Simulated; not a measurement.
# HfRu (Pm-3m): further runs

Runs on HfRu. Level: PBE. Tasks: single point.

Everything below comes from runs of the program. Logs are shortened: lines on timing, memory, paths and dates and some standing lists are left out, and cuts for length are marked.

## 1. The structure

Symmetry: Pm-3m, No. 221, cubic system. The conventional cell has a = 3.233 Å, b = 3.233 Å, c = 3.233 Å, α = 90.00°, β = 90.00°, γ = 90.00°. Hf (site symmetry m-3m) has 8 Ru at 2.80 Å as nearest neighbours. Ru (site symmetry m-3m) has 8 Hf at 2.80 Å as nearest neighbours.

## 2. Single point, PBE, 15.88 Å³/atom (volume scaled by 0.94)

input.yaml

```yaml
crystal:
  lattice:
    - [3.1670018895, 0.0, 0.0]
    - [0.0, 3.1670018895, 0.0]
    - [0.0, 0.0, 3.1670018895]
  atoms:
    - { symbol: Hf, position: [0.0, 0.0, 0.0] }
    - { symbol: Ru, position: [0.5, 0.5, 0.5] }
kpoints:
  mp_grid: { grid: [8, 8, 8] }
scf:
  occupations: { method: fermi_dirac, width: 0.05 }
hamiltonian:
  xc: pbe
  pseudopotentials: { kind: all_electron, lapw: { basis_error: 0.0005 } }
output:
  forces: true
  stress: true
  eigenvalues: true
```

Potentials or basis: all-electron LAPW, scalar-relativistic.

The run is started by

```console
> dft run input.yaml --threads 1 --pin off --max-ram 3072MiB --backend cpu --events-out ev --progress --plain --runs-dir out
```

What it wrote:

```text
Warning: RAYON_NUM_THREADS=1 ignored (pool sized by the plan → 1); use --threads N
LAPW: plane waves up to 8.869 Å⁻¹, error target 5.0e-4 eV per atom; small_component_spin mean_spin; Ru in spheres of 1.329 Å, 32 of its electrons in bands, Dirac shells []; Hf in spheres of 1.414 Å, 42 of its electrons in bands, Dirac shells [] (how accurate: hamiltonian.pseudopotentials.lapw.basis_error, Limitations)
Engine: dft, aarch64-unknown-linux-gnu
Pseudopotentials: kind: all_electron
Pseudopotential: Hf, LAPW, valence charge 42, lapw/all_electron/scalar/gaussian/Hf, Koelling and Harmon's equation, gaussian nucleus
Pseudopotential: Ru, LAPW, valence charge 32, lapw/all_electron/scalar/gaussian/Ru, Koelling and Harmon's equation, gaussian nucleus
Functional definition: PBE
  parameter kappa = 0.804
  parameter beta = 0.06672455060314922
  exchange = pbe_x(kappa = kappa, mu = beta*pi^2/3)
  correlation = pbe_c(beta = beta)
Crystal: 2 atoms, lattice volume = 31.765 Å³
Basis set: ecut = 299.6827466342523 eV, 365 PW (Γ), exchange–correlation at level 2
Bands: 45, of which v1, the nominal top of the filled ones, is band 37 counted from 1 (36 counted from 0)
Symmetry: 48 space group operations
Space group: Pm-3m (ITA 221), of the structure as read, at distance tolerance 3.2e-5 Å
k-points: 35 of 512
Non-local potential: Hf, projectors of the file, none
Non-local potential: Ru, projectors of the file, none
Initial density: superposition of atomic densities (chi_scale 0.1, normalization cell, long waves kept (reshape's long-wave potential 0.00 eV rms))
Initial wavefunctions: plane waves of lowest kinetic energy (no species holds an atomic orbital)
Functional: x = pbe(κ = 0.804, μ = 0.2195149727645171), c = pbe(β = 0.06672455060314922)
iter 1 solved again at ethr=1.04e-3 eV; its pass at ethr=1.00e-1 eV (dr2=7.73e-1 eV) is discarded
SCF iter   1: F=—  HF=-533547.607124 eV  |F-HF|=—  |Δ(HF+E_count)|=         —  Δρ=5.07e-2  dr2=7.74e-1  ethr=1.04e-3  ⟨swp⟩=2.4  Hψ=9445  notcnv=0
preconditioner: auto → Resta (q_TF=auto, 3.141 Å⁻¹)  ε∞=5.5  [insulator: Δε(μ)=0.297 eV  Ē_g=17.627 eV  σ=0.050 eV  W_gap=0.65  n_scr=18 (ndim 8)  ℏωp=37.3 eV  f_vac=0.000  D(μ)=0.50/eV (n_scr^D=0)  ε∞_Penn≈5.5]
SCF iter   2: F=—  HF=-533547.873614 eV  |F-HF|=—  |Δ(HF+E_count)|=   2.66e-1  Δρ=6.65e-2  dr2=2.65e0  ethr=1.04e-3  ⟨swp⟩=2.6  Hψ=4787  notcnv=0
preconditioner: auto → Kerker (q_TF=auto, 3.141 Å⁻¹)  [metal: Δε(μ)=0.153 eV  Ē_g=17.799 eV  σ=0.050 eV  W_gap=0.49  n_scr=18 (ndim 8)  ℏωp=37.3 eV  f_vac=0.000  D(μ)=0.87/eV (n_scr^D=6)]
SCF iter   3: F=—  HF=-533546.891894 eV  |F-HF|=—  |Δ(HF+E_count)|=   9.82e-1  Δρ=2.18e-2  dr2=2.42e-1  ethr=1.04e-3  ⟨swp⟩=2.0  Hψ=4341  notcnv=0
SCF iter   4: F=—  HF=-533546.848556 eV  |F-HF|=—  |Δ(HF+E_count)|=   4.33e-2  Δρ=9.05e-3  dr2=4.76e-2  ethr=3.27e-4  ⟨swp⟩=2.0  Hψ=4558  notcnv=0
SCF iter   5: F=—  HF=-533546.823835 eV  |F-HF|=—  |Δ(HF+E_count)|=         —  Δρ=4.74e-3  dr2=7.54e-3  ethr=6.44e-5  ⟨swp⟩=2.0  Hψ=4625  notcnv=0
the basis was enlarged: its passes take 609.1 KiB over the memory plan, 1 of 1 planned eigensolver slots
SCF iter   6: F=—  HF=-533546.827384 eV  |F-HF|=—  |Δ(HF+E_count)|=   3.55e-3  Δρ=3.03e-3  dr2=2.69e-3  ethr=1.02e-5  ⟨swp⟩=2.0  Hψ=4630  notcnv=0
SCF iter   7: F=—  HF=-533546.825345 eV  |F-HF|=—  |Δ(HF+E_count)|=   2.04e-3  Δρ=2.33e-3  dr2=3.48e-3  ethr=3.63e-6  ⟨swp⟩=2.0  Hψ=4620  notcnv=0
iter 8 solved again at ethr=7.03e-8 eV; its pass at ethr=3.63e-6 eV (dr2=5.20e-5 eV) is discarded
SCF iter   8: F=—  HF=-533546.824589 eV  |F-HF|=—  |Δ(HF+E_count)|=   7.56e-4  Δρ=3.71e-4  dr2=5.20e-5  ethr=7.03e-8  ⟨swp⟩=2.0  Hψ=7684  notcnv=0
SCF iter   9: F=—  HF=-533546.824577 eV  |F-HF|=—  |Δ(HF+E_count)|=   1.18e-5  Δρ=1.74e-4  dr2=8.58e-6  ethr=7.02e-8  ⟨swp⟩=2.0  Hψ=4630  notcnv=0
SCF iter  10: F=—  HF=-533546.824579 eV  |F-HF|=—  |Δ(HF+E_count)|=   1.80e-6  Δρ=1.42e-4  dr2=1.27e-5  ethr=1.16e-8  ⟨swp⟩=2.0  Hψ=4630  notcnv=0
SCF iter  11: F=—  HF=-533546.824577 eV  |F-HF|=—  |Δ(HF+E_count)|=   1.91e-6  Δρ=6.64e-5  dr2=2.71e-6  ethr=1.16e-8  ⟨swp⟩=2.0  Hψ=4630  notcnv=0
SCF iter  12: F=-533546.824577 eV  HF=-533546.824577 eV  |F-HF|=1.08e-7  |Δ(HF+E_count)|=   5.81e-7  Δρ=1.16e-5  dr2=8.18e-8  ethr=3.67e-9  ⟨swp⟩=2.0  Hψ=4630  notcnv=0
SCF 1 converged in 12 iterations: F = -533546.824577 eV  dr2 = 8.18e-8
SCF converged after 12 iterations
Free energy (F): -533546.824577 eV
Harris-Foulkes:  -533546.824577 eV  (|F-HF|=1.08e-7)
Internal energy: -533546.815597 eV  (E = F + TS)
E sigma→0 (E₀):  -533546.820087 eV
Entropy (-TS):   -0.008979 eV (-4.490 meV/atom)
Fermi energy:    25.707804 eV
--- Per-component energies (eV) ---
  E_band       = -8621.265187
  E_kinetic    = 584702.649300
  E_xc         = -12060.178564
  E_electrostatic = -1106189.286333  (all electrons and nuclei)
  E_smearing   = -0.008979  (= −TS)
  E_closure    = 0.000000  (closes the sum)
  E_atoms      = -533528.864920  (free atoms, spherical and without spin; not in F)
  Σ components = -533546.824577   (vs F -533546.824577, Δ=0.00e0)
  Basis errors (estimates in eV, not in F): energy 1.3e-4 per atom: plane waves 1.1e-4 (5.4e-5 summed), levels above the bands 2.8e-92, relativity 4.4e-8, radial functions 2.3e-5, core shells 4.4e-8; eigenvalues (radial functions only) 1.8e-6; not estimated: angular momenta, meshes, grids; target (lapw.basis_error) 5.0e-4; muffin-tin radii Ru 1.329 Å, Hf 1.414 Å
--- Forces (eV/Å), atoms counted from 1 ---
  atom   1  Hf    -0.00000000     0.00000000     0.00000000
  atom   2  Ru     0.00000000     0.00000000     0.00000000
  max |Σ_I F_I| component: 6.02e-30 eV/Å
--- Stress (GPa, compression-positive) ---
       17.264854       0.000000       0.000000
        0.000000      17.264854       0.000000
        0.000000       0.000000      17.264854
  P = ⅓ Tr σ = 17.2649 GPa (172.649 kbar)
--- Band table (eV; the first three rows and the last of 35) ---
  k-point 0: bands = ["-417.7792", "-417.7792", "-417.7792", "-347.6945", "-347.6945", "-347.6945", "-243.8645", "-243.8645", "-243.8131", "-243.8131", "-243.8131", "-175.5667", "-175.5667", "-175.5552", "-175.5552", "-175.5552", "-47.0773", "-36.1819", "-17.0777", "-17.0777", "-17.0777", "-4.7151", "-4.7151", "-4.7151", "13.9051", "13.9051", "13.9051", "13.9225", "13.9225", "13.9225", "13.9326", "17.4879", "20.2328", "20.2328", "23.8256", "23.8256", "23.8256", "27.8174", "27.8174", "31.6749", "31.6749", "31.6749", "34.5366", "34.5366", "34.5366"]
  k-point 1: bands = ["-417.7792", "-417.7792", "-417.7792", "-347.6945", "-347.6945", "-347.6945", "-243.8645", "-243.8645", "-243.8131", "-243.8131", "-243.8131", "-175.5667", "-175.5667", "-175.5552", "-175.5552", "-175.5552", "-47.0761", "-36.1794", "-17.0921", "-17.0753", "-17.0753", "-4.7907", "-4.7139", "-4.7139", "13.8999", "13.9070", "13.9070", "13.9145", "13.9237", "13.9237", "13.9294", "17.8519", "20.4077", "20.5094", "23.7899", "23.7899", "23.9266", "27.3939", "27.9545", "30.3974", "30.3974", "31.4327", "33.5925", "36.1542", "36.1542"]
  k-point 2: bands = ["-417.7792", "-417.7792", "-417.7792", "-347.6945", "-347.6945", "-347.6945", "-243.8645", "-243.8645", "-243.8131", "-243.8131", "-243.8131", "-175.5667", "-175.5667", "-175.5552", "-175.5552", "-175.5552", "-47.0732", "-36.1733", "-17.1268", "-17.0695", "-17.0695", "-4.9692", "-4.7111", "-4.7111", "13.8877", "13.8966", "13.9079", "13.9079", "13.9218", "13.9305", "13.9305", "18.8512", "20.9080", "21.1804", "23.7292", "23.7292", "24.1921", "26.3468", "28.0908", "28.7203", "28.7203", "30.8441", "32.1009", "38.8270", "38.8270"]
  k-point 34: bands = ["-417.7792", "-417.7792", "-417.7792", "-347.6945", "-347.6945", "-347.6945", "-243.8645", "-243.8645", "-243.8131", "-243.8131", "-243.8131", "-175.5667", "-175.5667", "-175.5552", "-175.5552", "-175.5552", "-47.0547", "-36.1204", "-17.1618", "-17.1618", "-17.1618", "-5.1133", "-5.1133", "-5.1133", "13.9013", "13.9017", "13.9017", "13.9017", "13.9388", "13.9388", "13.9388", "22.4826", "22.4826", "22.4826", "23.6390", "23.6390", "23.6390", "25.7378", "25.7378", "32.3163", "32.3163", "33.0892", "35.2214", "36.0533", "36.0533"]
```

Run time: 40 s. Hardware: 1 thread of Arm Neoverse N1, shared host; peak memory 0.39 GiB.

Results:

```
Free energy            : -533546.8246 eV
Pressure               : 17.3 GPa
Band gap on the k mesh : none (metal or under the smearing width)
```

## 3. Single point, PBE, 16.22 Å³/atom (volume scaled by 0.96)

Edit input.yaml of step 2 so:

```diff
@@ -2,5 +2,5 @@
   lattice:
-    - [3.1670018895, 0.0, 0.0]
-    - [0.0, 3.1670018895, 0.0]
-    - [0.0, 0.0, 3.1670018895]
+    - [3.1893054545, 0.0, 0.0]
+    - [0.0, 3.1893054545, 0.0]
+    - [0.0, 0.0, 3.1893054545]
   atoms:
```

Potentials or basis: all-electron LAPW, scalar-relativistic.

The run is started by

```console
> dft run input.yaml --threads 1 --pin off --max-ram 3072MiB --backend cpu --events-out ev --progress --plain --runs-dir out
```

Wall time 40 s (1 thread of Arm Neoverse N1, shared host); peak memory 0.39 GiB.

The run converged. Its results:

| Quantity | Value |
| --- | --- |
| Free energy | -533546.8861 eV |
| Pressure | 12.0 GPa |
| Band gap on the k mesh | none (metal or under the smearing width) |

## 4. Single point, PBE, 16.56 Å³/atom (volume scaled by 0.98)

Edit input.yaml of step 3 so:

```diff
@@ -2,5 +2,5 @@
   lattice:
-    - [3.1893054545, 0.0, 0.0]
-    - [0.0, 3.1893054545, 0.0]
-    - [0.0, 0.0, 3.1893054545]
+    - [3.2113013596, 0.0, 0.0]
+    - [0.0, 3.2113013596, 0.0]
+    - [0.0, 0.0, 3.2113013596]
   atoms:
```

The run is started by

```console
> dft run input.yaml --threads 1 --pin off --max-ram 3072MiB --backend cpu --events-out ev --progress --plain --runs-dir out
```

Run time: 39 s. Hardware: 1 thread of Arm Neoverse N1, shared host; peak memory 0.39 GiB.

It converged, with:

```
Free energy            : -533546.9264 eV
Pressure               : 7.2 GPa
Band gap on the k mesh : none (metal or under the smearing width)
```

## 5. Single point, PBE, 16.90 Å³/atom

Edit input.yaml of step 4 so:

```diff
@@ -2,5 +2,5 @@
   lattice:
-    - [3.2113013596, 0.0, 0.0]
-    - [0.0, 3.2113013596, 0.0]
-    - [0.0, 0.0, 3.2113013596]
+    - [3.233, 0.0, 0.0]
+    - [0.0, 3.233, 0.0]
+    - [0.0, 0.0, 3.233]
   atoms:
```

The run is started by

```console
> dft run input.yaml --threads 1 --pin off --max-ram 3072MiB --backend cpu --events-out ev --progress --plain --runs-dir out
```

Wall time 36 s (1 thread of Arm Neoverse N1, shared host); peak memory 0.38 GiB.

It converged, with:

```yaml
Free_energy: -533546.9473 eV
Pressure: 2.8 GPa
Band_gap_on_the_k_mesh: none (metal or under the smearing width)
```

## 6. Single point, PBE, 17.23 Å³/atom (volume scaled by 1.02)

Edit input.yaml of step 5 so:

```diff
@@ -2,5 +2,5 @@
   lattice:
-    - [3.233, 0.0, 0.0]
-    - [0.0, 3.233, 0.0]
-    - [0.0, 0.0, 3.233]
+    - [3.25441122, 0.0, 0.0]
+    - [0.0, 3.25441122, 0.0]
+    - [0.0, 0.0, 3.25441122]
   atoms:
```

Potentials or basis: all-electron LAPW, scalar-relativistic.

The run is started by

```console
> dft run input.yaml --threads 1 --pin off --max-ram 3072MiB --backend cpu --events-out ev --progress --plain --runs-dir out
```

It took 36 s on 1 thread of Arm Neoverse N1, shared host; peak memory 0.38 GiB.

It converged, with:

* Free energy: -533546.9505 eV
* Pressure: -1.2 GPa
* Band gap on the k mesh: none (metal or under the smearing width)

## 7. Single point, PBE, 17.57 Å³/atom (volume scaled by 1.04)

Edit input.yaml of step 6 so:

```diff
@@ -2,5 +2,5 @@
   lattice:
-    - [3.25441122, 0.0, 0.0]
-    - [0.0, 3.25441122, 0.0]
-    - [0.0, 0.0, 3.25441122]
+    - [3.2755443526, 0.0, 0.0]
+    - [0.0, 3.2755443526, 0.0]
+    - [0.0, 0.0, 3.2755443526]
   atoms:
```

The run is started by

```console
> dft run input.yaml --threads 1 --pin off --max-ram 3072MiB --backend cpu --events-out ev --progress --plain --runs-dir out
```

Wall time 36 s (1 thread of Arm Neoverse N1, shared host); peak memory 0.38 GiB.

Results (log left out):

| Property | Result |
| --- | --- |
| Free energy | -533546.9378 eV |
| Pressure | -4.8 GPa |
| Band gap on the k mesh | none (metal or under the smearing width) |

## 8. Single point, PBE, 17.91 Å³/atom (volume scaled by 1.06)

Edit input.yaml of step 7 so:

```diff
@@ -2,5 +2,5 @@
   lattice:
-    - [3.2755443526, 0.0, 0.0]
-    - [0.0, 3.2755443526, 0.0]
-    - [0.0, 0.0, 3.2755443526]
+    - [3.2964082549, 0.0, 0.0]
+    - [0.0, 3.2964082549, 0.0]
+    - [0.0, 0.0, 3.2964082549]
   atoms:
```

The run is started by

```console
> dft run input.yaml --threads 1 --pin off --max-ram 3072MiB --backend cpu --events-out ev --progress --plain --runs-dir out
```

It took 36 s on 1 thread of Arm Neoverse N1, shared host; peak memory 0.38 GiB.

It converged, with:

| Quantity | Value |
| --- | --- |
| Free energy | -533546.9109 eV |
| Pressure | -8.0 GPa |
| Band gap on the k mesh | none (metal or under the smearing width) |
